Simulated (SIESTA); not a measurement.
**NiAg4O2 in SIESTA: the effect of starting spin order**

The system is NiAg4O2, a slab with vacuum.

```
CELL_PARAMETERS angstrom
2.91930 0.00000 0.00000
-1.45965 2.52819 0.00000
0.00000 0.00000 25.28286
ATOMIC_POSITIONS crystal
Ag 0.66667 0.33333 0.29664
Ag 0.00000 0.00000 0.38653
O 0.33333 0.66667 0.45955
Ni 0.66667 0.33333 0.50000
O 0.00000 0.00000 0.54045
Ag 0.33333 0.66667 0.61347
Ag 0.66667 0.33333 0.70336
```

Alike in all runs:

| Quantity | Value |
| --- | --- |
| Program | SIESTA 5.4.2 |
| Task | single point |
| Functional | PBE |
| Potentials or basis | PseudoDojo 0.4 standard (PBE files) |
| Basis | DZP (energy shift 0.003 Ry; two zetas on semicore shells) |
| Grid cutoff | 800 Ry |
| Energy shift | 0.003 Ry |
| k mesh | 10 × 10 × 1 |
| Occupations | fermi-dirac, width 0.05 eV |

```csv
starting spin order,spin,starting moments,energy over the lowest run (meV/atom),largest force (eV/Å),final net moment (μB),final largest site moment (μB)
nm,"collinear spin, zero start","[0.0, 0.0, 0.0, 0.0, 0.0, 0.0, 0.0] μB",?,?,?,?
fm,"collinear spin, ferromagnetic start","[0.0, 0.0, 0.0, 1.0, 0.0, 0.0, 0.0] μB",0.0,0.39,1.07,0.76
fm_larger,"collinear spin, fm_larger start","[0.0, 0.0, 0.0, 2.5, 0.0, 0.0, 0.0] μB",0.0,0.39,1.07,0.76
```

What does the run with starting spin order nm give?

Energy over the lowest run 7.4 meV/atom; largest force 0.37 eV/Å; final net moment 0.00 μB; final largest site moment 0.00 μB.

Time and hardware: 3 timed runs behind this (PBE single point; inputs of 7 atoms) needed 3.7 to 5.1 min of wall time each, on one thread of Arm Neoverse V1. The hosts were shared with other jobs, which can slow a run.
